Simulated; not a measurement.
Runs of the program on KBr. The structure is cubic, space group Fm-3m (No. 225). The conventional cell has a = 6.600 Å, b = 6.600 Å, c = 6.600 Å, α = 90.00°, β = 90.00°, γ = 90.00°. Br (site symmetry m-3m) is surrounded by 6 K at 3.30 Å. K (site symmetry m-3m) has 6 Br at 3.30 Å as nearest neighbours.

```tsv
level	cutoff (eV)	gap on the mesh (eV)	pressure (GPa)	relaxed volume (Å³/atom)
revPBE	420	4.40	0.0	40.94
r2SCAN	500	5.07	0.0	36.01
RPBE	420	4.40	0.0	(a)
BLYP	420	(b)	0.0	39.55
PBEsol	420	(c)	0.0	35.11
```

Alike in all rows: task relaxation of cell and atoms; potentials or basis built-in PAW; no spin polarisation; cell relaxed; k mesh 7 × 7 × 7; smearing fermi-dirac 0.05 eV.

**Question.** Fill in the values left out.

**Answer.** (a) 41.43; (b) 4.18; (c) 4.34.

Caveats: odd divisions of the mesh miss points on the zone boundary, where band edges often lie, so the gap on the mesh can be too wide; the plane-wave basis is chosen anew once the cell has moved, so the energies of steps on either side of that aren't comparable; the PAW data sets come from PBE, with cores solved anew for the run's functional, which leaves a small shift of forces and pressure; the volume moved by over 15 % (some runs).

A k mesh can miss the band edges, and the runs leave out spin-orbit coupling on Br.

Runs at the PBE level aren't shown here.

Wall times with 2 atoms in the input: PBEsol cell relaxation, 1.5 s; revPBE cell relaxation, 2 s; RPBE cell relaxation, 2.1 s; BLYP cell relaxation, 4.4 s; r2SCAN cell relaxation, 6.4 s. They ran on 2 threads of Arm Neoverse V1 or Intel Xeon 6975P-C (Granite Rapids). Each time covers all that its run computed. The hosts were shared with other jobs. The program was a development build.
